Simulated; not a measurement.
Space group C2/c (No. 15). a = 7.042 Å, b = 4.451 Å, c = 7.719 Å, α = 90.00°, β = 107.22°, γ = 90.00°
```tsv
atom	site	symmetry	x	y	z
Sr	4e	2	0.0000	0.1795	0.2500
C	8f	1	0.7784	0.6459	0.0562
```

Equation of state of this SrC2 structure (not necessarily the ground state), with shape and atoms relaxed at each volume where symmetry leaves them free. The calculation used DFT r2SCAN, scalar-relativistic, plane waves, PAW.

Cutoff 500 eV; k points 6×6×4 on the computed 6-atom cell (Γ-centred); Gaussian smearing, width 0.02 eV; no spin polarisation.

| V (Å³/atom) | E − E(largest V) (meV/atom) | P (GPa) | gap on mesh (eV) |
| --- | --- | --- | --- |
| 16.948 | 26.24 | 7.78 | 2.06 |
| 17.525 | 2.68 | 5.35 | 2.19 |
| 18.103 | -12.79 | 3.29 | 2.31 |
| 18.681 | -21.36 | 1.55 | 2.44 |
| 19.259 | -24.08 | 0.00 | 2.55 |
| 19.837 | -21.66 | -1.33 | 2.65 |
| 20.414 | -14.93 | -2.43 | 2.77 |
| 21.185 | 0.00 | -3.77 | 2.87 |

Problem. Fit a third-order Birch–Murnaghan equation to E(V).

Solution. V0 = 19.26 Å³/atom, B0 = 47 GPa, B0' = 4.0.

Cost: 8 runs of about 18 core-minutes in all, on Arm Neoverse V1 (shared hosts).